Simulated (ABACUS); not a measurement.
# GaAs (F-43m) in ABACUS: notebook

Aim: see how the results for GaAs move with the level of theory and the settings. Levels: r2SCAN, MS2. Tasks: single point, relaxation of cell and atoms.

Program: ABACUS 3.10.1. These are calculated values, not measurements. Logs are shortened: lines on timing, memory, paths and dates and some standing lists are left out, and cuts for length are marked.

**What was measured.**

From “Evidence of valence band perturbations in GaAsN/GaAs(001): A combined variable-angle spectroscopic ellipsometry and modulated photoreflectance investigation”, 2008, arxiv:0805.2212, for a bulk crystal of GaAs at 300 K: band gap 1.412 ± 0.01 eV (direct).

The runs below are set against these values where they give the same quantity.

**1. Starting point**

The structure is cubic, space group F-43m (No. 216). Conventional cell: a = 5.654 Å, b = 5.654 Å, c = 5.654 Å, α = 90.00°, β = 90.00°, γ = 90.00°. Around As (site symmetry -43m) lie 4 Ga at 2.45 Å. Ga (site symmetry -43m) has 4 As at 2.45 Å as nearest neighbours.

**2. Single point, r2SCAN**

File run_abacus.py:

```python
"""ABACUS run from a structure file: ASE reads it, the script writes STRU, KPT and INPUT."""
import re
import subprocess
import spglib
from ase import Atoms
from ase.io import read
from ase.units import Bohr

atoms = read("GaAs.cif")
cell, frac, numbers = spglib.standardize_cell((atoms.cell[:], atoms.get_scaled_positions(), atoms.numbers), to_primitive=True, symprec=1e-4)
atoms = Atoms(numbers=numbers, cell=cell, scaled_positions=frac, pbc=True)  # the primitive cell
atoms = atoms[(-atoms.numbers).argsort(kind="stable")]  # ABACUS lists atoms element by element
pseudo = {'As': 'As_ONCV_PBE-1.2.upf', 'Ga': 'Ga_ONCV_PBE-1.2.upf'}
orbital = {}
magmoms = None
kmesh = [5, 5, 5]
params = {
    'suffix': 'GaAs',
    'calculation': 'scf',
    'basis_type': 'pw',
    'pseudo_dir': './',
    'symmetry': 1,
    'dft_functional': 'MGGA_X_R2SCAN+MGGA_C_R2SCAN',
    'ecutwfc': 97,
    'pseudo_rcut': 10,
    'nspin': 1,
    'nbands': 19,
    'ks_solver': 'dav',
    'smearing_method': 'fd',
    'smearing_sigma': 0.00367493,
    'scf_thr': 1e-08,
    'scf_nmax': 100,
    'mixing_type': 'broyden',
    'mixing_beta': 0.7,
    'cal_force': 1,
    'cal_stress': 1,
    'mixing_tau': 1,
    'out_chg': 1,
    'kpar': 4,
}

symbols = atoms.get_chemical_symbols()
elements = list(dict.fromkeys(symbols))
lines = ["ATOMIC_SPECIES"] + [f"{e} {atoms.get_masses()[symbols.index(e)]:.4f} {pseudo[e]}" for e in elements]
if orbital:
    lines += ["", "NUMERICAL_ORBITAL"] + [orbital[e] for e in elements]
lines += ["", "LATTICE_CONSTANT", f"{1 / Bohr:.10f}", "", "LATTICE_VECTORS"]
lines += [" ".join(f"{x:.10f}" for x in v) for v in atoms.cell]
lines += ["", "ATOMIC_POSITIONS", "Direct"]
for e in elements:
    lines += ["", e, "0.0", str(symbols.count(e))]
    for i, p in enumerate(atoms.get_scaled_positions(wrap=False)):
        if symbols[i] == e:
            mag = "" if magmoms is None else " mag " + " ".join(str(x) for x in (magmoms[i] if isinstance(magmoms[i], list) else [magmoms[i]]))
            lines.append(" ".join(f"{x:.10f}" for x in p) + " 1 1 1" + mag)
open("STRU", "w").write("\n".join(lines) + "\n")
open("KPT", "w").write("K_POINTS\n0\nGamma\n%d %d %d 0 0 0\n" % tuple(kmesh))
open("INPUT", "w").write("INPUT_PARAMETERS\n" + "".join(f"{k:<20s}{v}\n" for k, v in params.items()))

done = subprocess.run(['mpirun', '-np', '4', 'abacus'])
if done.returncode:
    raise SystemExit(done.returncode)
log = open("OUT.GaAs/running_scf.log").read()
print("final energy (eV):", re.findall(r"FINAL_ETOT_IS (\S+)", log))
```

File GaAs.cif:

```cif
data_GaAs
_cell_length_a 5.65370000
_cell_length_b 5.65370000
_cell_length_c 5.65370000
_cell_angle_alpha 90.00000000
_cell_angle_beta 90.00000000
_cell_angle_gamma 90.00000000
_space_group_name_H-M_alt 'F-43m'
_space_group_name_Hall 'F -4 2 3'
_space_group_IT_number 216
loop_
_space_group_symop_operation_xyz
'x,y,z'
'y,-x,-z'
'-x,-y,z'
'-y,x,-z'
'x,-y,-z'
'y,x,z'
'-x,y,-z'
'-y,-x,z'
'z,x,y'
'-z,y,-x'
'z,-x,-y'
'-z,-y,x'
'-z,x,-y'
'z,y,x'
'-z,-x,y'
'z,-y,-x'
'y,z,x'
'-x,-z,y'
'-y,z,-x'
'x,-z,-y'
'-y,-z,x'
'x,z,y'
'y,-z,-x'
'-x,z,-y'
'x,y+1/2,z+1/2'
'y,-x+1/2,-z+1/2'
'-x,-y+1/2,z+1/2'
'-y,x+1/2,-z+1/2'
'x,-y+1/2,-z+1/2'
'y,x+1/2,z+1/2'
'-x,y+1/2,-z+1/2'
'-y,-x+1/2,z+1/2'
'z,x+1/2,y+1/2'
'-z,y+1/2,-x+1/2'
'z,-x+1/2,-y+1/2'
'-z,-y+1/2,x+1/2'
'-z,x+1/2,-y+1/2'
'z,y+1/2,x+1/2'
'-z,-x+1/2,y+1/2'
'z,-y+1/2,-x+1/2'
'y,z+1/2,x+1/2'
'-x,-z+1/2,y+1/2'
'-y,z+1/2,-x+1/2'
'x,-z+1/2,-y+1/2'
'-y,-z+1/2,x+1/2'
'x,z+1/2,y+1/2'
'y,-z+1/2,-x+1/2'
'-x,z+1/2,-y+1/2'
'x+1/2,y,z+1/2'
'y+1/2,-x,-z+1/2'
'-x+1/2,-y,z+1/2'
'-y+1/2,x,-z+1/2'
'x+1/2,-y,-z+1/2'
'y+1/2,x,z+1/2'
'-x+1/2,y,-z+1/2'
'-y+1/2,-x,z+1/2'
'z+1/2,x,y+1/2'
'-z+1/2,y,-x+1/2'
'z+1/2,-x,-y+1/2'
'-z+1/2,-y,x+1/2'
'-z+1/2,x,-y+1/2'
'z+1/2,y,x+1/2'
'-z+1/2,-x,y+1/2'
'z+1/2,-y,-x+1/2'
'y+1/2,z,x+1/2'
'-x+1/2,-z,y+1/2'
'-y+1/2,z,-x+1/2'
'x+1/2,-z,-y+1/2'
'-y+1/2,-z,x+1/2'
'x+1/2,z,y+1/2'
'y+1/2,-z,-x+1/2'
'-x+1/2,z,-y+1/2'
'x+1/2,y+1/2,z'
'y+1/2,-x+1/2,-z'
'-x+1/2,-y+1/2,z'
'-y+1/2,x+1/2,-z'
'x+1/2,-y+1/2,-z'
'y+1/2,x+1/2,z'
'-x+1/2,y+1/2,-z'
'-y+1/2,-x+1/2,z'
'z+1/2,x+1/2,y'
'-z+1/2,y+1/2,-x'
'z+1/2,-x+1/2,-y'
'-z+1/2,-y+1/2,x'
'-z+1/2,x+1/2,-y'
'z+1/2,y+1/2,x'
'-z+1/2,-x+1/2,y'
'z+1/2,-y+1/2,-x'
'y+1/2,z+1/2,x'
'-x+1/2,-z+1/2,y'
'-y+1/2,z+1/2,-x'
'x+1/2,-z+1/2,-y'
'-y+1/2,-z+1/2,x'
'x+1/2,z+1/2,y'
'y+1/2,-z+1/2,-x'
'-x+1/2,z+1/2,-y'
loop_
_atom_site_label
_atom_site_type_symbol
_atom_site_symmetry_multiplicity
_atom_site_Wyckoff_symbol
_atom_site_fract_x
_atom_site_fract_y
_atom_site_fract_z
_atom_site_occupancy
As1 As 4 c 0.2500000000 0.2500000000 0.2500000000 1
Ga1 Ga 4 a 0.0000000000 0.0000000000 0.0000000000 1
```

Potentials or basis: SG15 ONCV 1.2 PBE, plane waves.

On the command line:

```
$ OMP_NUM_THREADS=1 python run_abacus.py > log
```

running log:

```text
ABACUS v3.10.1

               Atomic-orbital Based Ab-initio Computation at UStc

 ------------------------------------------------------------------------------------

 READING GENERAL INFORMATION
                           global_out_dir = OUT.GaAs/
                           global_in_card = INPUT
                               pseudo_dir = ./
                              orbital_dir =
                                    DSIZE = 4
                                    GSIZE = 1

 READING UNITCELL INFORMATION
                                    ntype = 2
                  lattice constant (Bohr) = 1.88973
              lattice constant (Angstrom) = 1

 READING ATOM TYPE 1
                               atom label = As
                      L=0, number of zeta = 1
                      L=1, number of zeta = 1
                      L=2, number of zeta = 1
             number of atom for this type = 1

 READING ATOM TYPE 2
                               atom label = Ga
                      L=0, number of zeta = 1
                      L=1, number of zeta = 1
                      L=2, number of zeta = 1
             number of atom for this type = 1

                        TOTAL ATOM NUMBER = 2
DIRECT COORDINATES
    atom                   x                   y                   z     mag                  vx                  vy                  vz
taud_As1            0.2500000000        0.2500000000        0.2500000000  0.0000        0.0000000000        0.0000000000        0.0000000000
taud_Ga1            0.0000000000        0.0000000000        0.0000000000  0.0000        0.0000000000        0.0000000000        0.0000000000

                          Volume (Bohr^3) = 304.884
                             Volume (A^3) = 45.1791

 Lattice vectors: (Cartesian coordinate: in unit of a_0)
                   +0            +2.82685            +2.82685
             +2.82685                  +0            +2.82685
             +2.82685            +2.82685                  +0
 Reciprocal vectors: (Cartesian coordinate: in unit of 2 pi/a_0)
            -0.176875           +0.176875           +0.176875
            +0.176875           -0.176875           +0.176875
            +0.176875           +0.176875           -0.176875
 The esolver type has been set to : ksdft_pw

                PAO radial cut off (Bohr) = 10

 Read in pseudopotential file is As_ONCV_PBE-1.2.upf
                     pseudopotential type = NC
          exchange-correlation functional = PBE
                 nonlocal core correction = 0
                        valence electrons = 5
                                     lmax = 2
                           number of zeta = 0
                     number of projectors = 6
                           L of projector = 0
                           L of projector = 0
                           L of projector = 1
                           L of projector = 1
                           L of projector = 2
                           L of projector = 2
 XC functional updated to : MGGA_X_R2SCAN+MGGA_C_R2SCAN
          exchange-correlation functional = MGGA_X_R2SCAN+MGGA_C_R2SCAN
                PAO radial cut off (Bohr) = 10

 Read in pseudopotential file is Ga_ONCV_PBE-1.2.upf
                     pseudopotential type = NC
          exchange-correlation functional = PBE
                 nonlocal core correction = 0
                        valence electrons = 13
                                     lmax = 2
                           number of zeta = 0
                     number of projectors = 6
                           L of projector = 0
                           L of projector = 0
                           L of projector = 1
                           L of projector = 1
                           L of projector = 2
                           L of projector = 2
 XC functional updated to : MGGA_X_R2SCAN+MGGA_C_R2SCAN
          exchange-correlation functional = MGGA_X_R2SCAN+MGGA_C_R2SCAN
[... 118 lines left out ...]
       9 -0.20000000  0.40000000  0.40000000  0.0960      13
      10 -0.40000000  0.40000000  0.20000000  0.1920      38

                               nkstot now = 10
[... K-POINTS DIRECT COORDINATES: 10 rows ...]

           k-point number in this process = 3
       minimum distributed K point number = 2
[... stars of the k points ...]

[... K-POINTS CARTESIAN COORDINATES: 3 rows ...]

[... K-POINTS DIRECT COORDINATES: 3 rows ...]

 SETUP PLANE WAVES FOR WAVE FUNCTIONS
     energy cutoff for wavefunc (unit:Ry) = 97
              fft grid for wave functions = [ 48, 48, 48 ]
                    number of plane waves = 5601
                         number of sticks = 421

 PARALLEL PW FOR WAVE FUNCTIONS
     PROC   COLUMNS(POT)             PW
        1            421           5601
 --------------- sum -------------------
        1            421           5601

 SETUP NONLOCAL PSEUDOPOTENTIALS IN PLANE WAVE BASIS
 As non-local projectors:
 projector 1 L=0
 projector 2 L=0
 projector 3 L=1
 projector 4 L=1
 projector 5 L=2
 projector 6 L=2
 Ga non-local projectors:
 projector 1 L=0
 projector 2 L=0
 projector 3 L=1
 projector 4 L=1
 projector 5 L=2
 projector 6 L=2
      TOTAL NUMBER OF NONLOCAL PROJECTORS = 36

 Init Non-Local PseudoPotential table :
 Init Non-Local-Pseudopotential done.

                                     npwx = 4957

 -------------------------------------------
 SELF-CONSISTENT
 -------------------------------------------
                                 init_chg = atomic

 PW ALGORITHM --------------- ION=   1  ELEC=   1--------------------------------

 Notice: Threshold on eigenvalues was too large.
 hsover_error=0.18 > DRHO=0.0960386
 Origin diag ethr = 0.01
 New diag ethr = 0.000533548

 Density error is 0.0897997552073
                          Error Threshold = 0.000533547596866
----------------------------------------------------------
     Energy           Rydberg                 eV
----------------------------------------------------------
 E_KohnSham     -142.7278443902      -1941.9119469644
 E_Harris       -143.3174501615      -1949.9339450280
 E_Fermi        0.5075499248         6.9055709962
----------------------------------------------------------
[... 63 lines left out ...]
 Density error is 2.36768882278e-09
                          Error Threshold = 1.61926542206e-09
----------------------------------------------------------
     Energy           Rydberg                 eV
----------------------------------------------------------
 E_KohnSham     -142.8403437617      -1943.4425794378
 E_KS(sigma->0) -142.8403419098      -1943.4425542410
 E_Harris       -142.8401994668      -1943.4406162052
 E_band         -4.7072377291        -64.0452549568
 E_one_elec     -82.5323054951       -1122.9096238103
 E_Hartree      52.7343324161        717.4874010850
 E_xc           -20.0322517148       -272.5527670912
 E_Ewald        -93.0101152640       -1265.4675392276
 E_entropy(-TS) -0.0000037039        -0.0000503938
 E_descf        0.0000000000         0.0000000000
 E_exx          0.0000000000         0.0000000000
 E_Fermi        0.5413531938         7.3654880664
----------------------------------------------------------

 charge density convergence is achieved
 final etot is -1943.4425794 eV
 EFERMI = 7.3654880664 eV

 STATE ENERGY(eV) AND OCCUPATIONS    NSPIN == 1
 1/3 kpoint (Cartesian) = 0.0000 0.0000 0.0000 (4957 pws)
       1       -7.62945      0.0160000
       2       -7.62945      0.0160000
       3       -7.62945      0.0160000
       4       -7.53136      0.0160000
       5       -7.53136      0.0160000
       6       -6.34073      0.0160000
[... 53 lines left out ...]
      18        22.7817        0.00000
      19        22.7817        0.00000

------------------------------------------------------------------------------------------
 TOTAL-FORCE (eV/Angstrom)
------------------------------------------------------------------------------------------
                       As1         0.0000000000         0.0000000000         0.0000000000
                       Ga1         0.0000000000         0.0000000000         0.0000000000
------------------------------------------------------------------------------------------

----------------------------------------------------------------
 TOTAL-STRESS (KBAR)
----------------------------------------------------------------
        -1.4665484749         0.0000000000         0.0000000000
         0.0000000000        -1.4665484749         0.0000000000
         0.0000000000         0.0000000000        -1.4665484749
----------------------------------------------------------------
 TOTAL-PRESSURE: -1.466548 KBAR

 --------------------------------------------
 !FINAL_ETOT_IS -1943.4425794378275896 eV
 --------------------------------------------
```

Run time: 20 s. Hardware: 4 MPI ranks of Intel Xeon Platinum 8488C (Sapphire Rapids), shared host; peak memory 0.44 GiB.

Results:

```yaml
Free_energy: -1943.4426 eV
Pressure: -0.1 GPa
Band_gap_on_the_k_mesh: 0.59 eV, direct
```

Caveat: the potentials were made for another functional, which shifts forces and pressure.

**3. Relaxation of cell and atoms, r2SCAN**

File INPUT:

```
INPUT_PARAMETERS
suffix              GaAs
calculation         cell-relax
basis_type          pw
pseudo_dir          ./
symmetry            1
dft_functional      MGGA_X_R2SCAN+MGGA_C_R2SCAN
ecutwfc             97
pseudo_rcut         10
nspin               1
nbands              13
ks_solver           dav
smearing_method     fd
smearing_sigma      0.00367493
scf_thr             1e-08
scf_nmax            100
mixing_type         broyden
mixing_beta         0.7
cal_force           1
cal_stress          1
mixing_tau          1
relax_nmax          60
force_thr_ev        0.005
relax_method        cg
out_stru            1
stress_thr          0.5
kpar                4
```

File STRU:

```
ATOMIC_SPECIES
As 74.9216 As_ONCV_PBE-1.2.upf
Ga 69.7230 Ga_ONCV_PBE-1.2.upf

LATTICE_CONSTANT
1.8897261246

LATTICE_VECTORS
0.0000000000 2.8268500000 2.8268500000
2.8268500000 0.0000000000 2.8268500000
2.8268500000 2.8268500000 0.0000000000

ATOMIC_POSITIONS
Direct

As
0.0
1
0.7500000000 0.7500000000 0.7500000000 1 1 1

Ga
0.0
1
0.0000000000 0.0000000000 0.0000000000 1 1 1
```

File KPT:

```
K_POINTS
0
Gamma
5 5 5 0 0 0
```

Potentials or basis: SG15 ONCV 1.2 PBE, plane waves.

On the command line:

```
$ OMP_NUM_THREADS=1 mpirun -np 4 abacus > log
```

Run time: 21 s. Hardware: 4 MPI ranks of Intel Xeon Platinum 8488C (Sapphire Rapids), shared host; peak memory 0.48 GiB.

It converged, with:

```
Free energy                            : -1943.4426 eV
Relaxed volume                         : 22.54 Å³/atom
Relaxed cell                           : a = 3.995 Å, b = 3.995 Å, c = 3.995 Å, α = 60.00°, β = 60.00°, γ = 60.00°
Space group after relaxing (to 0.05 Å) : F-43m (No. 216)
Energy gained by relaxing              : 0.0 meV/atom
Ionic steps                            : 3
Pressure after relaxing                : 0.0 GPa
Band gap on the k mesh                 : 0.61 eV, direct
```

Final structure:
```
As Ga
1.0
     0.00000    2.82498    2.82498
     2.82498    0.00000    2.82498
     2.82498    2.82498    0.00000
As Ga
1 1
Direct
  0.75000 0.75000 0.75000
  0.00000 0.00000 0.00000
```

Levels at points of the mesh, in eV from the valence-band top:
```tsv
k point	band 7	band 8	band 9	band 10	band 11	band 12
(0.00, 0.00, 0.00)	0.00	0.00	0.00	0.61	3.88	3.88
```

Caveat: the potentials were made for another functional, which shifts forces and pressure.

**4. Single point, MS2**

File INPUT:

```
INPUT_PARAMETERS
suffix              GaAs
calculation         scf
basis_type          pw
pseudo_dir          ./
latname             fcc
symmetry            1
dft_functional      MGGA_X_MS2+GGA_C_REGTPSS
ecutwfc             97
pseudo_rcut         10
nspin               1
nbands              19
ks_solver           dav
smearing_method     fd
smearing_sigma      0.00367493
scf_thr             1e-08
scf_nmax            100
mixing_type         broyden
mixing_beta         0.7
cal_force           1
cal_stress          1
mixing_tau          1
out_chg             1
out_pot             2
out_elf             1
```

File STRU:

```
ATOMIC_SPECIES
As 74.9216 As_ONCV_PBE-1.2.upf
Ga 69.7230 Ga_ONCV_PBE-1.2.upf

LATTICE_CONSTANT
10.6839445908

ATOMIC_POSITIONS
Direct

As
0.0
1
0.2500000000 0.2500000000 0.2500000000 1 1 1

Ga
0.0
1
0.0000000000 0.0000000000 0.0000000000 1 1 1
```

KPT is that of step 3.

On the command line:

```
$ OMP_NUM_THREADS=1 mpirun -np 4 abacus > log
```

It took 9.1 s on 4 MPI ranks of AMD EPYC 9R45 (Zen 5), shared host; peak memory 0.28 GiB.

The run converged, but a check on its numbers failed (symmetry, net force, bounds or a known fault of this set-up), so they aren't taken as properties of the crystal.

Caveat: the pressure on the cell as given is tens of GPa; the potentials were made for another functional, which shifts forces and pressure; an odd mesh through Γ misses points on the zone boundary, where band edges often lie.

**5. Against experiment**

Step 2. A measured gap of GaAs is 1.412 eV (direct; 300 K; “Evidence of valence band perturbations in GaAsN/GaAs(001): A combined variable-angle spectroscopic ellipsometry and modulated photoreflectance investigation”, 2008, arxiv:0805.2212); the calculated 0.59 eV misses it by -0.82 eV. 3 values of this kind are on record (1.412 to 1.51 eV); this one was drawn at random among those near their median, those with a stated uncertainty first. Spin-orbit coupling on As, Ga is left out. The value is that of r2SCAN, without temperature or zero-point motion.
